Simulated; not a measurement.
## ZnSiP$_{2}$: a prediction, then the measurements

All numbers below come from DFT r2SCAN, scalar-relativistic, plane waves, PAW.

Plane waves to 500 eV, a k mesh through Γ of 8×8×8 on the computed 8-atom cell and Gaussian smearing (0.02 eV); no spin polarisation.

Relaxed structure, symmetry kept:

```yaml
crystal:
  lattice:
    - [-2.68862, 2.68862, 5.23382]
    - [2.68862, -2.68862, 5.23382]
    - [2.68862, 2.68862, -5.23382]
  atoms:
    - { symbol: Zn, position: [0.00000, 0.00000, 0.00000] }
    - { symbol: Zn, position: [0.75000, 0.25000, 0.50000] }
    - { symbol: Si, position: [0.50000, 0.50000, 0.00000] }
    - { symbol: Si, position: [0.25000, 0.75000, 0.50000] }
    - { symbol: P, position: [0.37500, 0.39184, 0.51684] }
    - { symbol: P, position: [0.87500, 0.85816, 0.48316] }
    - { symbol: P, position: [0.60816, 0.12500, 0.98316] }
    - { symbol: P, position: [0.14184, 0.62500, 0.01684] }
```

| Quantity | Value |
| --- | --- |
| Space group | I-42d (No. 122) |
| Volume per atom | 18.92 Å³ |
| Formation energy from the elements' standard states (uncorrected) | -0.405 eV/atom |
| Generalised Kohn–Sham band gap | 1.56 eV, direct at Γ |
| Löwdin character of the top 1 eV of the valence band | P 3p 84 %, unprojected 6 % |
| Löwdin character of the lowest 1 eV of the conduction band | Si 3p 29 %, P 3p 23 %, P 3s 9 %, Si 3s 9 %, unprojected 25 % |
| Electron masses at the edge by Cartesian direction of the standard setting (m_e; degenerate bands sorted by energy; no spin-orbit coupling) | x: 0.25; y: 0.25; z: 1.3 |
| Hole masses at the edge by Cartesian direction of the standard setting (m_e; degenerate bands sorted by energy; no spin-orbit coupling) | x: 0.38; y: 0.38; z: 0.18 |
| Bulk modulus | 94 GPa |
| Its pressure derivative | 4.4 |
| Bader charges (e) | Zn (2 in the cell) 0.67, Si (2 in the cell) 2.13, P (4 in the cell) -1.40 |

**Experimental background.**

From “Solar energy conversion properties and defect physics of ZnSiP2”, 2015, arxiv:1506.05371, for a bulk crystal of ZnSiP2: lattice constant a 5.3986 ± 0.0002 Å; lattice constant c 10.4502 ± 0.0006 Å.

A measured lattice constant a of ZnSiP2 is 5.3986 Å (the paper above); the calculated 5.377 Å misses it by -0.4 %. A measured lattice constant c of ZnSiP2 is 10.4502 Å (the paper above); the calculated 10.468 Å misses it by +0.2 %. The calculation is for 0 K without zero-point motion.

Cost: 11 runs of about 43 core-minutes in all, on Intel Xeon Platinum 8488C (Sapphire Rapids) (shared hosts).